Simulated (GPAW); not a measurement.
Crystal: LaAg.

```
La Ag
1.0
     3.76000    0.00000    0.00000
     0.00000    3.76000    0.00000
     0.00000    0.00000    3.76000
La Ag
1 1
Direct
  0.50000 0.50000 0.50000
  0.00000 0.00000 0.00000
```

| Item | Value |
| --- | --- |
| Program | GPAW 26.7.0 |
| Task | single point |
| Functional | PBE |
| Potentials or basis | GPAW PAW data sets (gpaw-data 1.2.1) |
| Cutoff | 800 eV |
| Basis | pw |
| k mesh | 7 × 7 × 7 |
| Occupations | fermi-dirac, width 0.05 eV |
| Spin | no spin polarisation |

On this cell: pressure 3.2 GPa; largest force zero by symmetry; band gap on the k mesh none (metal or under the smearing width).

The same run follows on a disturbed copy (atoms moved at random, drawn with an rms of 0.05 Å):

```
CELL_PARAMETERS angstrom
3.76000 0.00000 0.00000
0.00000 3.76000 0.00000
0.00000 0.00000 3.76000
ATOMIC_POSITIONS crystal
La 0.49446 0.48758 0.49158
Ag 0.00205 0.00561 0.00490
```

Task: What changes?

Result: The energy (extrapolated to zero smearing) moves by +5.0 meV/atom; pressure 3.3 GPa; largest force 0.227 eV/Å; band gap on the k mesh none (metal or under the smearing width).

Forces in eV/Å, atoms in the order of the input:
```
La   0.073  0.172  0.128
Ag  -0.073 -0.172 -0.128
```

Stress tensor (GPa, compression positive):
```
3.36 0.05 0.04
0.05 3.32 0.09
0.04 0.09 3.35
```

Caveats: one-centre terms of the f shell are cut off.

Of two timed runs behind this (PBE single point; inputs of 2 atoms), the shorter needed 18 s of wall time and the longer 2.3 min, on one thread of Intel Xeon 6975P-C (Granite Rapids). The hosts were shared with other jobs.
